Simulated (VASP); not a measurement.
# Zr2O3 (a cell with a defect) (Cubic zirconia) in VASP: a series of runs, part 2 of 2

VASP 6.6.1. Earlier steps stand in the parts before.

**3. Single point, PBEsol**

The input, INCAR:

```
PREC = Accurate
ENCUT = 520
EDIFF = 1E-6
ISMEAR = 0
SIGMA = 0.1
LREAL = False
LASPH = True
NELM = 100
ALGO = Normal
ISIF = 2
LWAVE = False
LCHARG = False
GGA = PS
NBANDS = 29
```

The input, KPOINTS:

```
regular mesh
0
Gamma
  5 5 5
```

The input, POSCAR:

```
Zr2O3
1.0
    0.0000000000      5.0700000000      5.0700000000
    2.5350000000      0.0000000000      2.5350000000
    2.5350000000      2.5350000000      0.0000000000
Zr O
2 3
Direct
    0.0000000000      0.0000000000      0.0000000000
    0.5000000000      0.0000000000      0.0000000000
    0.3750000000      0.7500000000      0.7500000000
    0.6250000000      0.2500000000      0.2500000000
    1.0353770217      0.6124061144      0.6124061144
```

Potentials or basis: VASP PAW PBE potentials, release 64 (Zr_sv, O).

Started as:

```bash
> cat potpaw_PBE.64/Zr_sv/POTCAR potpaw_PBE.64/O/POTCAR > POTCAR
> mpirun -np 1 vasp_std > vasp.out
```

Wall time 61 s (1 thread of Intel Xeon Platinum 8488C (Sapphire Rapids), shared host); peak memory 0.21 GiB.

Results (log left out):

| Property | Result |
| --- | --- |
| Free energy | -48.1633 eV |
| Pressure | -0.8 GPa |
| Largest force | 1.392 eV/Å |
| Band gap on the k mesh | none (metal or under the smearing width) |

Forces on the atoms (eV/Å):
```
Zr  -1.380  0.128  0.128
Zr   0.651 -0.381 -0.381
O    0.017 -0.189 -0.189
O   -0.653  0.501  0.501
O    1.365 -0.059 -0.059
```

Stress tensor (GPa, compression positive):
```
-2.25 -1.21 -1.21
-1.21 -0.11 -3.47
-1.21 -3.47 -0.11
```

Levels at points of the mesh, in eV from the Fermi level:
```
           k point  band 19  band 20  band 21  band 22  band 23  band 24
(0.00, 0.00, 0.00)    -4.27    -4.19    -0.93     0.29     0.41     1.85
```

Caveat: the k mesh is coarse (spacing up to 0.43 Å⁻¹), so the values aren't converged; the PAW data sets were made with another functional, which shifts forces and pressure a little.

**4. Single point, PBEsol**

The input, INCAR:

```
ALGO = Normal
EDIFF = 1E-6
ENCUT = 520
GGA = PS
ISIF = 2
ISMEAR = 0
LASPH = T
LCHARG = T
LELF = T
LREAL = F
LVHAR = T
LWAVE = F
NBANDS = 29
NELM = 100
PREC = Accurate
SIGMA = 0.1
```

The input, KPOINTS:

```
k-points
0
Gamma
  5 5 5
```

POSCAR, as its differences from that of step 3:

```diff
@@ -12,2 +12,2 @@
     0.6250000000      0.2500000000      0.2500000000
-    1.0353770217      0.6124061144      0.6124061144
+    1.1217227811      0.4555027613      0.4555027613
```

Potentials or basis: VASP PAW PBE potentials, release 64 (Zr_sv, O).

Started as:

```bash
> cat potpaw_PBE.64/Zr_sv/POTCAR potpaw_PBE.64/O/POTCAR > POTCAR
> mpirun -np 1 vasp_std > vasp.out
```

OUTCAR:

```text
EDIFF = 1E-6
   ENCUT = 520
   GGA = PS
   ISIF = 2
   ISMEAR = 0
   LASPH = T
   LREAL = F
   NELM = 100
   PREC = Accurate

 ion  position               nearest neighbor table
   1  0.000  0.000  0.000-   5 1.94   5 1.94   3 2.20   4 2.20   2 3.59   2 3.59   2 3.59   2 3.59
                             2 3.59   2 3.59
   2  0.500  0.000  0.000-   3 2.20   3 2.20   3 2.20   4 2.20   4 2.20   4 2.20   5 2.55   1 3.59
                             1 3.59   1 3.59   1 3.59   1 3.59   1 3.59
   3  0.375  0.750  0.750-   1 2.20   2 2.20   2 2.20   2 2.20
   4  0.625  0.250  0.250-   2 2.20   2 2.20   1 2.20   2 2.20
   5  0.122  0.456  0.456-   1 1.94   1 1.94   2 2.55

  LATTYP: Found a trigonal (rhomboedric) cell.
 ALAT       =     6.2094564980
 COS(alpha) =     0.8333333333

  Lattice vectors:

 A1 = (   2.5350000000,  -2.5350000000,  -5.0700000000)
 A2 = (   5.0700000000,  -2.5350000000,  -2.5350000000)
 A3 = (   2.5350000000,  -5.0700000000,  -2.5350000000)

Analysis of symmetry for initial positions (statically):
=====================================================================
[... 181 lines left out ...]

 val. band max:        8.7842785359   @ k =  -0.4000  -0.4000   0.4000
 cond. band min:       9.0135481232   @ k =  -0.4000  -0.2000   0.4000
 fundamental gap:      0.2292695873
 Fermi energy:         8.9530939370

 k-point     1 :       0.0000    0.0000    0.0000
  band No.  band energies     occupation
      1     -41.4375      2.00000
      2     -40.6897      2.00000
      3     -19.7028      2.00000
      4     -19.3885      2.00000
      5     -19.3561      2.00000
      6     -18.9722      2.00000
[... 757 lines left out ...]
     28      13.1455      0.00000
     29      13.8371      0.00000

 [... further k-points ...]

------------------------ aborting loop because EDIFF is reached ----------------------------------------

  FORCE on cell =-STRESS in cart. coord.  units (eV):
  Direction    XX          YY          ZZ          XY          YZ          ZX
  --------------------------------------------------------------------------------------
  -------------------------------------------------------------------------------------
  Total       -1.2660735      2.3713826      2.3713826     -1.5539725     -2.9414754     -1.5539719
  in kB      -31.1297494     58.3066823     58.3066823    -38.2085046    -72.3239143    -38.2084900
  external PRESSURE =      28.4945384 kB  Pullay stress =       0.0000000 kB

 VOLUME and BASIS-vectors are now :
 -----------------------------------------------------------------------------
  energy-cutoff  :      520.00
  volume of cell :       65.16
      direct lattice vectors                 reciprocal lattice vectors
     0.000000000  5.070000000  5.070000000    -0.098619329  0.098619329  0.098619329
     2.535000000  0.000000000  2.535000000     0.197238659 -0.197238659  0.197238659
     2.535000000  2.535000000  0.000000000     0.197238659  0.197238659 -0.197238659

 POSITION                                       TOTAL-FORCE (eV/Angst)
 -----------------------------------------------------------------------------------
      0.00000      0.00000      0.00000         0.586433     -1.057759     -1.057759
      0.00000      2.53500      2.53500         0.832451      0.218688      0.218688
      3.80250      3.80250      3.80250        -0.859379      0.312448      0.312448
      1.26750      3.80250      3.80250        -0.559250      0.484265      0.484265
      2.30940      1.77183      1.77183        -0.000255      0.042357      0.042357
 -----------------------------------------------------------------------------------
    total drift:                                0.000171     -0.000216     -0.000216

  FREE ENERGIE OF THE ION-ELECTRON SYSTEM (eV)
  ---------------------------------------------------
  free  energy   TOTEN  =       -47.5046690316 eV

  energy  without entropy=      -47.5027453347  energy(sigma->0) =      -47.50370718
```

Wall time 62 s (1 thread of Intel Xeon Platinum 8488C (Sapphire Rapids), shared host); peak memory 0.22 GiB.

Results:

```
Free energy            : -47.5047 eV
Pressure               : 2.8 GPa
Largest force          : 1.607 eV/Å
Band gap on the k mesh : none (metal or under the smearing width)
```

Forces in eV/Å, atoms in the order of the input:
```
Zr   0.586 -1.058 -1.058
Zr   0.832  0.219  0.219
O   -0.859  0.312  0.312
O   -0.559  0.484  0.484
O    0.000  0.042  0.042
```

Caveat: the k mesh is coarse (spacing up to 0.43 Å⁻¹), so the values aren't converged; the PAW data sets were made with another functional, which shifts forces and pressure a little.
